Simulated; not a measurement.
# P2O3: do the settings matter for the field gradients?

Cell: a Materials Project structure (computed, not necessarily an observed phase), taken as it stands.

```cif
data_P2O3
_symmetry_space_group_name_H-M 'P2_1/m'
_symmetry_Int_Tables_number 11
_cell_length_a 6.6612
_cell_length_b 8.4871
_cell_length_c 7.1844
_cell_angle_alpha 90.000
_cell_angle_beta 108.352
_cell_angle_gamma 90.000
loop_
_atom_site_label
_atom_site_type_symbol
_atom_site_symmetry_multiplicity
_atom_site_Wyckoff_symbol
_atom_site_fract_x
_atom_site_fract_y
_atom_site_fract_z
P1 P 4 f 0.7485 0.9249 0.8653
P5 P 2 e 0.6385 0.2500 0.3592
P7 P 2 e 0.2604 0.2500 0.4957
O9 O 2 e 0.1812 0.2500 0.0298
O11 O 4 f 0.8113 0.9008 0.6602
O15 O 4 f 0.4865 0.9007 0.7776
O17 O 2 e 0.4788 0.7500 0.4674
```

One atom of each set is listed.

Reference run. Method: Kohn–Sham DFT, PBE, plane waves and PAW, scalar-relativistic, 420 eV cutoff, Γ-centred 4×3×4 k-points, Fermi–Dirac smearing 0.02 eV.

(1) The input is changed as follows: `hamiltonian.xc`: pbe → revpbe. What happens to V_zz (10²¹ V/m²) and η?

Answers

(1) 

```json
{"site": "P1", "V_zz reference": "-15.94", "η reference": "0.00", "V_zz changed": "-16.02", "η changed": "0.00"}
{"site": "P5", "V_zz reference": "-15.97", "η reference": "0.00", "V_zz changed": "-16.05", "η changed": "0.00"}
{"site": "P7", "V_zz reference": "-16.07", "η reference": "0.01", "V_zz changed": "-16.15", "η changed": "0.01"}
{"site": "O9", "V_zz reference": "11.64", "η reference": "0.48", "V_zz changed": "11.76", "η changed": "0.48"}
{"site": "O11", "V_zz reference": "11.54", "η reference": "0.49", "V_zz changed": "11.68", "η changed": "0.49"}
{"site": "O15", "V_zz reference": "11.49", "η reference": "0.50", "V_zz changed": "11.63", "η changed": "0.50"}
{"site": "O17", "V_zz reference": "11.51", "η reference": "0.50", "V_zz changed": "11.65", "η changed": "0.50"}
```

The largest change of V_zz is on O17, from 11.51 to 11.65. In per cent, |V_zz| changes by +1 on P, +1 on O (all sites that start above 0.5). At these positions the changed run has forces up to 0.3 eV/Å, so its atoms aren't at their own equilibrium. SCF iterations: 8 and 9.

Run times: of two timed runs behind this (inputs of 20 atoms), the shorter took 24 s of wall time and the longer 25 s, on one thread of AMD EPYC 9R45 (Zen 5). Launch command: `dft run input.yaml --threads 1 --pin off --max-ram 2560MiB --backend cpu --events-out ev --progress --plain --runs-dir out`. The hosts were shared with other jobs. The program was a development build.
